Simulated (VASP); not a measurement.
Wanted: the native input for a VASP 6.6.1 run.

* Task: single point
* Functional: PBE
* Potentials or basis: VASP PAW PBE potentials, release 64 (Mo_sv, N)
* Cutoff: 520 eV
* k mesh: 9 × 9 × 9
* Occupations: fermi-dirac, width 0.05 eV
* Spin: no spin polarisation
* Further INCAR settings: ALGO = Normal; EDIFF = 1e-07; NBANDS = 42

The structure of Mo2N lies in POSCAR:

```
Mo2N
1.0
   -2.1000000000      2.1000000000      4.0000000000
    2.1000000000     -2.1000000000      4.0000000000
    2.1000000000      2.1000000000     -4.0000000000
Mo N
4 2
Direct
    0.7420000000      0.7420000000      0.0000000000
    0.4920000000      0.9920000000      0.5000000000
    0.0080000000      0.5080000000      0.5000000000
    0.2580000000      0.2580000000      0.0000000000
    0.7500000000      0.2500000000      0.5000000000
    0.0000000000      0.0000000000      0.0000000000
```

The input as run:

INCAR

```
PREC     = Accurate       # precision mode
ENCUT    = 520            # plane-wave cutoff, eV
EDIFF    = 1E-7           # SCF threshold, eV
ISMEAR   = -1             # smearing method
SIGMA    = 0.05           # smearing width, eV
LREAL    = F              # projectors in reciprocal space
LASPH    = T              # aspherical terms in the spheres
NELM     = 100            # most SCF steps
ALGO     = Normal         # electronic algorithm
ISIF     = 2              # what is computed and relaxed
LWAVE    = F              # write WAVECAR
LCHARG   = T              # write CHGCAR
GGA      = PE             # functional
LELF     = T              # ELF
LVHAR    = T            
NBANDS   = 42             # bands
```

KPOINTS

```
Automatic mesh
0
Gamma
  9 9 9
```

Potentials or basis: VASP PAW PBE potentials, release 64 (Mo_sv, N).

Run with:

```bash
$ cat potpaw_PBE.64/Mo_sv/POTCAR potpaw_PBE.64/N/POTCAR > POTCAR
$ mpirun -np 1 vasp_std > vasp.out
```

It gave:

| Quantity | Value |
| --- | --- |
| Pressure | 11.2 GPa |
| Largest force | 0.401 eV/Å |
| Band gap on the k mesh | none (metal or under the smearing width) |

It took 4.7 min on 1 thread of Intel(R) Xeon(R) Platinum 8488C (Sapphire Rapids) (shared host), peak memory 0.34 GiB.
